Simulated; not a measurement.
**AlGaN2: do energies and stresses tell the same story?**

Computed with an electronic-structure code, DFT PBE, scalar-relativistic, plane waves, PAW.

Plane waves to 420 eV, a k mesh through Γ of 9×9×6 on the computed 4-atom cell and Gaussian smearing (0.02 eV); no spin polarisation.

Relaxed cell: P3m1, a = 3.172 Å, b = 3.172 Å, c = 5.143 Å, α = 90.00°, β = 90.00°, γ = 120.00°, 4 atoms in the primitive cell. Whether it is the stable form of this composition wasn't checked.

Energies at zero smearing and pressures from the stress tensor, at volumes with shape and atoms relaxed:
```csv
V (Å³/atom),E − E(first) (meV/atom),P (GPa)
9.860,0.00,30.52
10.196,-53.80,21.03
10.532,-89.20,12.91
10.868,-108.79,5.95
11.205,-114.87,0.00
11.541,-109.41,-5.09
11.877,-94.04,-9.45
12.325,-60.59,-14.30
```

Task: Check P = −dE/dV between neighbouring volumes, and get the bulk modulus from the pressures alone.

Result: With 1 eV/Å³ = 160.2 GPa:
| middle V (Å³/atom) | −ΔE/ΔV (GPa) | mean P (GPa) |
| --- | --- | --- |
| 10.028 | 25.642 | 25.776 |
| 10.364 | 16.874 | 16.968 |
| 10.700 | 9.337 | 9.431 |
| 11.036 | 2.901 | 2.980 |
| 11.373 | -2.603 | -2.544 |
| 11.709 | -7.328 | -7.272 |
| 12.101 | -11.959 | -11.875 |

The two differ by 0.13 GPa at most. The mean of two end pressures misses the average over a step by about ΔV² P″/12, up to 0.12 GPa here; with that taken off 0.01 GPa remains. Around V = 11.205 Å³/atom, the two neighbours give B = −V ΔP/ΔV = 11.205 × 11.05 / 0.672 = 184.1 GPa, against B0 = 183.1 GPa from the Birch–Murnaghan fit of the energies.

Wall-clock times with 4 atoms in the input, where recorded: PBE fixed-volume relaxation (7 runs), 9.8 to 18 s each; PBE cell relaxation, 36 s; PBE single point, 68 s. They ran on one thread of Intel Xeon Platinum 8375C (Ice Lake). Launch command: `dft run input.yaml --threads 1 --pin off --max-ram 2560MiB --backend cpu --events-out ev --progress --plain --runs-dir out`. The times give a sense of scale, and aren't a controlled comparison. The hosts were shared with other jobs. The program was a development build.
